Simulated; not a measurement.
BW:

```xyz
4
Lattice="1.5809 -4.2411 0.0000 1.5809 4.2411 0.0000 0.0000 0.0000 3.0951" Properties=species:S:1:pos:R:3 pbc="T T T"
W     1.5809    3.0145    0.7738
W     1.5809   -3.0145    2.3213
B     1.5809    0.5176    0.7738
B     1.5809   -0.5176    2.3213
```

The cell comes from a database or a generator and needn't be the stable form of this composition.

Base run:

| Property | Result |
| --- | --- |
| Program | unnamed code |
| Functional | LDA |
| Potentials or basis | built-in PAW |
| Cutoff | 420 eV |
| Density cutoff | 1680 eV |
| k mesh | 9 × 9 × 9 |
| Occupations | fermi-dirac, width 0.05 eV |
| Spin | no spin polarisation |

Its results: band gap on the k mesh none (metal or under the smearing width); pressure -10.0 GPa; largest force 0.029 eV/Å.

Q: After a change of settings the same cell gave: band gap on the k mesh none (metal or under the smearing width); pressure -3.9 GPa; largest force 0.038 eV/Å. Which change was it?
A. functional from LDA to r2SCAN; cutoff from 420 eV to 500 eV; density cutoff from 1680 eV to 2000 eV
B. k mesh from 9 × 9 × 9 to 7 × 7 × 7; spin from no spin polarisation to spin-orbit coupling, no magnetisation; potential files from those of the base run to others of the same set
C. functional from LDA to PBEsol; occupations from fermi-dirac, width 0.05 eV to gaussian, width 0.02 eV
D. functional from LDA to BLYP

A: C.

Caveats: the PAW data sets come from PBE, with cores solved anew for the run's functional, which leaves a small shift of forces and pressure.

Not every run made on this cell is shown here.

Timing: 9 timed runs behind this (inputs of 4 atoms) took 2.9 to 58 s of wall time each (median 7.8 s), on 1 to 2 threads of various Arm Neoverse and Intel Xeon processors. For example: PBEsol single point, 2.9 s on 2 threads; BLYP band structure, 7.5 s on one thread; r2SCAN band structure, 15 s on one thread; LDA band structure with spin-orbit coupling, 55 s on one thread. The times give a sense of scale, and aren't a controlled comparison. The hosts were shared, and the program was a development build.
